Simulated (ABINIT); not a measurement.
A run of ABINIT 10.8.3 (patched build):

Contents of run.abi:

```
ndtset 7
scalecart1 3*0.9795861087
scalecart2 3*0.9864848297
scalecart3 3*0.9932883884
scalecart4 3*1.0000000000
scalecart5 3*1.0066227096
scalecart6 3*1.0131594038
scalecart7 3*1.0196128224

pp_dirpath "./"
pseudos "W.GGA_PBE-JTH.xml, P.GGA_PBE-JTH.xml"

acell 3*1.0
rprim
     8.0313360297    -2.9933261814     0.0000000000
     8.0313360297     2.9933261814     0.0000000000
    -6.9189308014     0.0000000000    12.2956772129
ntypat 2
znucl 74 15
natom 6
typat 1 1 2 2 2 2
xred
     0.1582000000     0.1582000000     0.7065000000
     0.8418000000     0.8418000000     0.2935000000
     0.4012000000     0.4012000000     0.6032000000
     0.5988000000     0.5988000000     0.3968000000
     0.8620000000     0.8620000000     0.9759000000
     0.1380000000     0.1380000000     0.0241000000
chkprim 0
chksymtnons 0
tolsym 1.0e-6

ecut 20.0
pawecutdg 40.0
pawxcdev 0

kptopt 1
ngkpt 9 9 4
nshiftk 1
shiftk 0.0 0.0 0.0

ixc -116133

nband 29
occopt 3
tsmear 0.00183747

nstep 100
tolvrs 1.0e-9

iomode 3
prtwf 0
prtden 0
prteig 0
prtebands 0
```

Potentials or basis: JTH PAW PBE v2.0.

The run is started by

```sh
$ mpirun --bind-to none -np 4 abinit run.abi > log 2>&1
```

Hardware: 4 MPI ranks on Arm Neoverse V2, with other jobs on the host.

How long does it take, and how much memory?

Wall time 11 min on 4 MPI ranks on Arm Neoverse V2, with other jobs on the host, peak memory 0.92 GiB a rank. Counts: scf iterations 91, mpi ranks 4, k points 95, bands 29, plane waves 2394.
